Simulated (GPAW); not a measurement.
# ScTe (P6_3/mmc) in GPAW: convergence with k mesh

Aim: find how far k mesh must go before the results for ScTe settle, at RPBE. This setting moves, with any that are tied to it; all else stays.

Program: GPAW 26.7.0. These are calculated values, not measurements. Logs are shortened: lines on timing, memory, paths and dates and some standing lists are left out, and cuts for length are marked. The log counts tension as positive stress, the text compression.

**1. Starting point**

It takes space group P6_3/mmc (No. 194, hexagonal). Conventional cell: a = 4.122 Å, b = 4.122 Å, c = 6.735 Å, α = 90.00°, β = 90.00°, γ = 120.00°. Te (site symmetry -6m2) is surrounded by 6 Sc at 2.92 Å. Sc (site symmetry -3m) has 6 Te at 2.92 Å as nearest neighbours.

**2. With k mesh 2 × 2 × 1**

Input file run.py:

```python
from ase import Atoms
from ase.dft.bandgap import bandgap
from ase.io import write
from ase.units import GPa
from gpaw import GPAW, PW

atoms = Atoms(['Te', 'Te', 'Sc', 'Sc'],
              cell=[[4.122, 0.0, 0.0],
                    [-2.061, 3.5697567144, 0.0],
                    [0.0, 0.0, 6.735]],
              scaled_positions=[[0.6666666667, 0.3333333333, 0.75],
                                [0.3333333333, 0.6666666667, 0.25],
                                [0.0, 0.0, 0.5],
                                [0.0, 0.0, 0.0]],
              pbc=True)

calc = GPAW(mode=PW(600),
            xc='RPBE',
            kpts={'size': (2, 2, 1), 'gamma': True},
            occupations={'name': 'fermi-dirac', 'width': 0.05},
            nbands=33,
            convergence={'density': 1e-05, 'energy': 1e-05},
            maxiter=100,
            txt='gpaw.txt')
atoms.calc = calc
energy = atoms.get_potential_energy()
forces = atoms.get_forces()
stress = atoms.get_stress()
calc.write('gs.gpw')
write('result.traj', atoms)
print(f'Energy: {energy:.6f} eV')
print('Forces (eV/A):')
print(forces.round(4))
print('Stress (GPa):', (stress / GPa).round(3))
print('Fermi level:', round(calc.get_fermi_level(), 4), 'eV')
print(f'Gap: {bandgap(calc)[0]:.4f} eV, direct: {bandgap(calc, direct=True)[0]:.4f} eV')
```

Potentials or basis: the program's PAW data sets (release 1.2.1) made for this functional, pw.

On the command line:

```console
$ OMP_NUM_THREADS=1 python run.py
```

Wall time 8.4 s (1 thread of Arm Neoverse V1, shared host); peak memory 0.18 GiB.

What came out:

```yaml
Free_energy: -18.9339 eV
Pressure: 6.3 GPa
Band_gap_on_the_k_mesh: 1.04 eV, direct
```

**3. With k mesh 3 × 3 × 2**

run.py, as its differences from that of step 2:

```diff
@@ -18,3 +18,3 @@
             xc='RPBE',
-            kpts={'size': (2, 2, 1), 'gamma': True},
+            kpts={'size': (3, 3, 2), 'gamma': True},
             occupations={'name': 'fermi-dirac', 'width': 0.05},
```

Potentials or basis: the program's PAW data sets (release 1.2.1) made for this functional, pw.

On the command line:

```console
$ OMP_NUM_THREADS=1 python run.py
```

Run time: 17 s. Hardware: 1 thread of Arm Neoverse V1, shared host; peak memory 0.18 GiB.

What came out:

```yaml
Free_energy: -19.0133 eV
Pressure: 4.7 GPa
Band_gap_on_the_k_mesh: none (metal or under the smearing width)
```

**4. With k mesh 4 × 4 × 2**

run.py, as its differences from that of step 3:

```diff
@@ -18,3 +18,3 @@
             xc='RPBE',
-            kpts={'size': (3, 3, 2), 'gamma': True},
+            kpts={'size': (4, 4, 2), 'gamma': True},
             occupations={'name': 'fermi-dirac', 'width': 0.05},
```

On the command line:

```console
$ OMP_NUM_THREADS=1 python run.py
```

Run time: 22 s. Hardware: 1 thread of Arm Neoverse V1, shared host; peak memory 0.19 GiB.

Results (log left out):

- Free energy: -18.9164 eV
- Pressure: 4.8 GPa
- Band gap on the k mesh: none (metal or under the smearing width)

**5. With k mesh 5 × 5 × 3**

run.py, as its differences from that of step 4:

```diff
@@ -18,3 +18,3 @@
             xc='RPBE',
-            kpts={'size': (4, 4, 2), 'gamma': True},
+            kpts={'size': (5, 5, 3), 'gamma': True},
             occupations={'name': 'fermi-dirac', 'width': 0.05},
```

On the command line:

```console
$ OMP_NUM_THREADS=1 python run.py
```

Run time: 31 s. Hardware: 1 thread of Arm Neoverse V1, shared host; peak memory 0.19 GiB.

Results (log left out):

```
Free energy            : -18.9237 eV
Pressure               : 4.8 GPa
Band gap on the k mesh : 0.11 eV, indirect (least direct gap 0.28 eV)
```

**6. With k mesh 6 × 6 × 3**

run.py, as its differences from that of step 5:

```diff
@@ -18,3 +18,3 @@
             xc='RPBE',
-            kpts={'size': (5, 5, 3), 'gamma': True},
+            kpts={'size': (6, 6, 3), 'gamma': True},
             occupations={'name': 'fermi-dirac', 'width': 0.05},
```

Potentials or basis: the program's PAW data sets (release 1.2.1) made for this functional, pw.

On the command line:

```console
$ OMP_NUM_THREADS=1 python run.py
```

It took 42 s on 1 thread of Arm Neoverse V1, shared host; peak memory 0.2 GiB.

The run converged. Its results:

* Free energy: -18.9434 eV
* Pressure: 4.8 GPa
* Band gap on the k mesh: none (metal or under the smearing width)

**7. With k mesh 7 × 7 × 4**

run.py, as its differences from that of step 6:

```diff
@@ -18,3 +18,3 @@
             xc='RPBE',
-            kpts={'size': (6, 6, 3), 'gamma': True},
+            kpts={'size': (7, 7, 4), 'gamma': True},
             occupations={'name': 'fermi-dirac', 'width': 0.05},
```

On the command line:

```console
$ OMP_NUM_THREADS=1 python run.py
```

Run time: 70 s. Hardware: 1 thread of Arm Neoverse V1, shared host; peak memory 0.23 GiB.

It converged, with:

* Free energy: -18.9590 eV
* Pressure: 4.6 GPa
* Band gap on the k mesh: none (metal or under the smearing width)

**8. With k mesh 8 × 8 × 5**

run.py, as its differences from that of step 7:

```diff
@@ -18,3 +18,3 @@
             xc='RPBE',
-            kpts={'size': (7, 7, 4), 'gamma': True},
+            kpts={'size': (8, 8, 5), 'gamma': True},
             occupations={'name': 'fermi-dirac', 'width': 0.05},
```

On the command line:

```console
$ OMP_NUM_THREADS=1 python run.py
```

Run time: 94 s. Hardware: 1 thread of Arm Neoverse V1, shared host; peak memory 0.26 GiB.

The run converged. Its results:

* Free energy: -18.9337 eV
* Pressure: 4.7 GPa
* Band gap on the k mesh: none (metal or under the smearing width)

**9. With k mesh 10 × 10 × 6**

run.py, as its differences from that of step 8:

```diff
@@ -18,3 +18,3 @@
             xc='RPBE',
-            kpts={'size': (8, 8, 5), 'gamma': True},
+            kpts={'size': (10, 10, 6), 'gamma': True},
             occupations={'name': 'fermi-dirac', 'width': 0.05},
```

Potentials or basis: the program's PAW data sets (release 1.2.1) made for this functional, pw.

On the command line:

```console
$ OMP_NUM_THREADS=1 python run.py
```

gpaw.txt:

```text
__  _  _
 | _ |_)|_||  |
 |__||  | ||/\| - 26.7.0

Input parameters:
  mode=PW(ecut=600.0),
  convergence={'density': 1e-05, 'energy': 1e-05},
  kpts=MonkhorstPack(size=(10, 10, 6), gamma=True),
  maxiter=100,
  nbands=33,
  occupations=Occupations(name='fermi-dirac', width=0.05),
  xc=XC(name='RPBE')

Diagonalizing LCAO Hamiltonian
Converting LCAO to pw mode

             Te

       Sc
         Te

       Sc

Atoms  # Å, Bohr magnetons
|   | symbol |         x |        y |        z |    initial magnetic moments |
|---|--------|-----------|----------|----------|-----------------------------|
| 0 |     Te |  2.061000 | 1.189919 | 5.051250 | ( 0.0000,  0.0000,  0.0000) |
| 1 |     Te | -0.000000 | 2.379838 | 1.683750 | ( 0.0000,  0.0000,  0.0000) |
| 2 |     Sc |  0.000000 | 0.000000 | 3.367500 | ( 0.0000,  0.0000,  0.0000) |
| 3 |     Sc |  0.000000 | 0.000000 | 0.000000 | ( 0.0000,  0.0000,  0.0000) |

Unit cell  # Å
| periodic |         x |        y |        z |  lengths |     angles |
|----------|-----------|----------|----------|----------|------------|
|      yes |  4.122000 | 0.000000 | 0.000000 | 4.122000 |  90.000000 |
|      yes | -2.061000 | 3.569757 | 0.000000 | 4.122000 |  90.000000 |
|      yes |  0.000000 | 0.000000 | 6.735000 | 6.735000 | 120.000000 |

Number of symmetries: 12
Symmetry operations  # r_c * U_cc + t_c -> r_c
|    | kind |            matrix            |
|----|------|------------------------------|
|  0 |  σ   |  1, 1, 0,  0,-1, 0,  0, 0, 1 |
|  1 |  S6  |  1, 1, 0, -1, 0, 0,  0, 0,-1 |
|  2 |  E   |  1, 0, 0,  0, 1, 0,  0, 0, 1 |
|  3 |  C2  |  1, 0, 0, -1,-1, 0,  0, 0,-1 |
|  4 |  C2  |  0, 1, 0,  1, 0, 0,  0, 0,-1 |
|  5 |  C3  |  0, 1, 0, -1,-1, 0,  0, 0, 1 |
|  6 |  S6  |  0,-1, 0,  1, 1, 0,  0, 0,-1 |
|  7 |  σ   |  0,-1, 0, -1, 0, 0,  0, 0, 1 |
|  8 |  σ   | -1, 0, 0,  1, 1, 0,  0, 0, 1 |
|  9 |  i   | -1, 0, 0,  0,-1, 0,  0, 0,-1 |
| 10 |  C3  | -1,-1, 0,  1, 0, 0,  0, 0, 1 |
| 11 |  C2  | -1,-1, 0,  0, 1, 0,  0, 0,-1 |

BZ-sampling:
  Number of BZ points: 600
  Number of IBZ points: 72

  Monkhorst-Pack size: [10, 10, 6]
  Monkhorst-Pack shift: [0.05, 0.05, 0.08333333333333333]

K-points  # in reciprocal-cell coordinates
|     |                                coordinates |     weight |
|-----|--------------------------------------------|------------|
|   0 | (  0.00000000,   0.00000000,   0.00000000) | 0.00166667 |
|   1 | (  0.00000000,   0.00000000,   0.16666667) | 0.00333333 |
|   2 | (  0.00000000,   0.00000000,   0.33333333) | 0.00333333 |
|   3 | (  0.00000000,   0.00000000,   0.50000000) | 0.00166667 |
|   4 | (  0.10000000,   0.00000000,  -0.33333333) | 0.01000000 |
|   5 | (  0.10000000,   0.00000000,  -0.16666667) | 0.01000000 |
|   6 | (  0.10000000,   0.00000000,   0.00000000) | 0.01000000 |
|   7 | (  0.10000000,   0.00000000,   0.16666667) | 0.01000000 |
|   8 | (  0.10000000,   0.00000000,   0.33333333) | 0.01000000 |
|   9 | (  0.10000000,   0.00000000,   0.50000000) | 0.01000000 |
| ... |                                            |            |
|  71 | (  0.50000000,   0.50000000,   0.50000000) | 0.00500000 |

Plane wave coefficients: 3357
Cutoff: 600.0 eV

Spin-components: 1 (collinear spins)
Bands:           33
Projectors:      22
Spin-degeneracy: 2
Datatype:        complex128

Parallelization:
  kpt:    1
  domain: 1
  band:   1

Density:
  Valence electrons: 34.0
  Components: 1
  Grid points: [24 24 40]
  Charge: 0.0  # |e|

Potential:
  Grid points: [24 24 40]

species:
  Te:
    name:    Tellurium
    Z:       52.0
    valence: 6
    core:    46
    charge:  0.0  # [|e|]
    compensation charges:
      type: gauss
      rc: 0.36  # [Å]
      lmax: 2
    cutoffs:
      filter: 2.09  # [Å]
      core: 3.17  # [Å]
    projectors
    | kind |    occ | energy [eV] | rcut [Å] |
    |------|--------|-------------|----------|
    |   5s |  2.000 |     -15.026 |    1.180 |
    |   5p |  4.000 |      -5.917 |    1.196 |
    |    s |        |      12.185 |    1.180 |
    |    p |        |      21.294 |    1.196 |
    |    d |        |       0.000 |    1.238 |

    Using partial waves for Te as LCAO basis

  Sc:
    name:    Scandium
    Z:       21.0
    valence: 11
    core:    10
    charge:  0.0  # [|e|]
    compensation charges:
      type: gauss
      rc: 0.39  # [Å]
      lmax: 2
    cutoffs:
      filter: 2.14  # [Å]
      core: 1.08  # [Å]
    projectors
    | kind |    occ | energy [eV] | rcut [Å] |
    |------|--------|-------------|----------|
    |   3s |  2.000 |     -55.139 |    1.228 |
    |   4s |  2.000 |      -4.144 |    1.228 |
    |   3p |  6.000 |     -33.670 |    1.281 |
    |   4p |  0.000 |      -1.480 |    1.281 |
    |   3d |  1.000 |      -3.185 |    1.196 |
    |    d |        |      24.027 |    1.196 |

    Using partial waves for Sc as LCAO basis

Reference energy: -411186.872295  # eV

eigensolver:
  PPCG
  Converge bands: occupied
  niter=2

density mixing:
  MSR1-Mixer
  Pratt-step length: 0.05
  Maximum mixing coefficient: 0.75
  Old densities: 10
  SVD Regularization: 0.005
  Good broyden scale: 1.0
  Trust region scale: 1.0
  Backstep threshold: 4.0
  History deletion threshold: 6.0
  Fourier metric: weight=20.0, sigma=0.015

occupation numbers:
  Fermi-Dirac:
    width: 0.0500  # eV

poisson solver:
  ecut: 4800.0  # eV

xc functional:
  name: RPBE with 2 nearest neighbor stencil

convergence criteria:
- Maximum integral of absolute [dens]ity change: 1e-05 electrons / valence electron
- Maximum [total energy] change in last 3 cyles: 1e-05 eV / valence electron
- Maximum integral of absolute [eigenst]ate change: 4e-08 eV^2 / valence electron
maximum number of iterations: 100

SCF iterations
|iter     | |      energy | eigst |  dens |
|---------|-|-------------|-------|-------|
|iter:   1| |  -18.960607 | +0.62 |       |
|iter:   2| |  -18.991970 | -0.89 | -1.33 |
|iter:   3| |  -19.004624 | -1.34 | -1.35 |
|iter:   4| |  -18.930020 | -1.76 | -1.66 |
|iter:   5| |  -18.928931 | -2.77 | -1.97 |
|iter:   6| |  -18.933067 | -3.43 | -2.40 |
|iter:   7| |  -18.930714 | -4.16 | -2.42 |
|iter:   8| |  -18.930786 | -4.77 | -3.06 |
|iter:   9| |  -18.930813c| -5.33 | -3.39 |
|iter:  10| |  -18.930813c| -6.70 | -4.28 |
|iter:  11| |  -18.930813c| -7.48c| -4.86 |
|iter:  12| |  -18.930813c| -7.54c| -5.43c|

Converged in 12 steps
Energy contributions relative to reference atoms: (reference = -411186.872295)

Energy contributions:
  Kinetic:          30.861900
  Coulomb:         -27.729095
  Zero:              0.621341
  External:          0.000000
  Xc:              -22.673572
  Entropy:          -0.022774
  Spinorbit:         0.000000
  ----------------------------
  Free energy:     -18.942200
  Extrapolated:    -18.930813

dipole moment: (-10.973586, -19.006808, -17.930008)  # |e|*Ang

Fermi level: 8.429
Eigenvalues  # (at kpt = [0.000, 0.000, 0.000])
| band index |      eig [eV] | occ [0-2] |
|------------|---------------|-----------|
|          0 |       -42.042 |     2.000 |
|        ... |               |           |
|         11 |         4.797 |     2.000 |
|         12 |         4.797 |     2.000 |
|         13 |         6.781 |     2.000 |
|         14 |         6.816 |     2.000 |
|         15 |         6.816 |     2.000 |
|         16 |         7.371 |     2.000 |
[... 8 lines left out ...]
|         25 |        11.347 |     0.000 |
|         26 |        12.274 |     0.000 |
|        ... |               |           |
|         32 |        16.705 |     0.000 |

No gap
No difference between direct/indirect transitions

Forces  # eV/Ang
|        x |        y |        z |
|----------|----------|----------|
| -0.00000 | -0.00000 |  0.00001 |  # Te   0
|  0.00000 | -0.00000 | -0.00001 |  # Te   1
| -0.00000 |  0.00000 |  0.00000 |  # Sc   2
|  0.00000 |  0.00000 |  0.00000 |  # Sc   3

Stress tensor  # eV/Ang^3
|         x |         y |         z |
|-----------|-----------|-----------|
| -0.026654 |  0.000000 |  0.000000 |
| -0.000000 | -0.026654 |  0.000000 |
|  0.000000 |  0.000000 | -0.035355 |

# Writing to gs.gpw (mode='')
```

stdout:

```text
Energy: -18.930813 eV
Forces (eV/A):
[[-0. -0.  0.]
 [ 0. -0. -0.]
 [-0.  0.  0.]
 [ 0.  0.  0.]]
Stress (GPa): [-4.27  -4.27  -5.665  0.     0.     0.   ]
Fermi level: 8.4292 eV
Gap: 0.0000 eV, direct: 0.0000 eV
```

It took 2.9 min on 1 thread of Arm Neoverse V1, shared host; peak memory 0.34 GiB.

What came out:

* Free energy: -18.9422 eV
* Pressure: 4.7 GPa
* Band gap on the k mesh: none (metal or under the smearing width)

**10. Summary**

| k mesh | energy less the tightest run, at zero smearing (meV/atom) | pressure (GPa) | gap on the mesh (eV) | SCF cycles | CPU time (s) | peak memory (GiB) |
| --- | --- | --- | --- | --- | --- | --- |
| 2 × 2 × 1 | -0.78 | 6.32 | 1.042 | 12 | 8.4 | 0.18 |
| 3 × 3 × 2 | -17.97 | 4.67 | 0.000 | 11 | 17 | 0.18 |
| 4 × 4 × 2 | 7.83 | 4.84 | 0.000 | 11 | 22 | 0.19 |
| 5 × 5 × 3 | 4.72 | 4.85 | 0.107 | 11 | 31 | 0.19 |
| 6 × 6 × 3 | -0.87 | 4.79 | 0.000 | 11 | 42 | 0.2 |
| 7 × 7 × 4 | -4.99 | 4.65 | 0.000 | 12 | 70 | 0.23 |
| 8 × 8 × 5 | 3.55 | 4.75 | 0.000 | 11 | 94 | 0.26 |
| 10 × 10 × 6 | 0.00 | 4.74 | 0.000 | 12 | 170 | 0.34 |

Against the tightest run, the pressure stays within 0.1 GPa from 6 × 6 × 3 on; the gap on the mesh stays within 0.01 eV from 6 × 6 × 3 on. Not settled before the last step: the energy (to 1 meV/atom). Meshes of other sizes hit other points, so gaps and Fermi surfaces needn't settle smoothly. The tightest run that finished is the yardstick and may itself not be fully converged.
